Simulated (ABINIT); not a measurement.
HgS:

```
Hg S
1.0
     0.00000    2.92585    2.92585
     2.92585    0.00000    2.92585
     2.92585    2.92585    0.00000
Hg S
1 1
Direct
  0.00000 0.00000 0.00000
  0.75000 0.75000 0.75000
```

Measurements of this composition are mostly on another form, of space group No. 152.

Program: ABINIT 10.8.3 (patched build). Alike in all runs: task single point; no spin polarisation; cell as given; smearing fermi-dirac 0.05 eV.

Q: Order these runs on this cell by their band gap on the k mesh, lowest first.
A. level HSE06; potentials or basis SPMS NC PBE v1.0; k mesh 3 × 3 × 3; cutoff (eV) 599; share of exact exchange 0.25; most SCF steps 60; mesh quality coarse
B. level PBE; potentials or basis PseudoDojo NC SR PBE v0.4.1 standard; k mesh 6 × 6 × 6; cutoff (eV) 816; mesh quality not flagged
C. level HSE06; potentials or basis SPMS NC PBE v1.0; k mesh 3 × 3 × 3; cutoff (eV) 599; share of exact exchange 0.5; most SCF steps 60; mesh quality coarse
D. level HSE06; potentials or basis SPMS NC PBE v1.0; k mesh 3 × 3 × 3; cutoff (eV) 599; share of exact exchange 0.35; most SCF steps 60; mesh quality coarse

A: B (metal), A (0.32 eV), D (0.71 eV), C (1.31 eV).

Caveats: some runs use coarse meshes; exact exchange is summed on a coarse mesh, which widens gaps by tenths of an eV (some runs); Libxc's HSE differs a little from that of other programs (some runs); spin-orbit coupling is left out, which moves the levels of the heavy elements (some runs).

Wall time of the runs with 2 atoms in the input: PBE single point, 8.3 s on 4 MPI ranks of Arm Neoverse V1; HSE06 single point (3 runs), 1.8 to 3.3 min each on 4 MPI ranks of Arm Neoverse V2. Launch command: `mpirun --bind-to none -np 4 abinit run.abi > log 2>&1`. This isn't a like-for-like benchmark. The hosts were shared with other jobs.
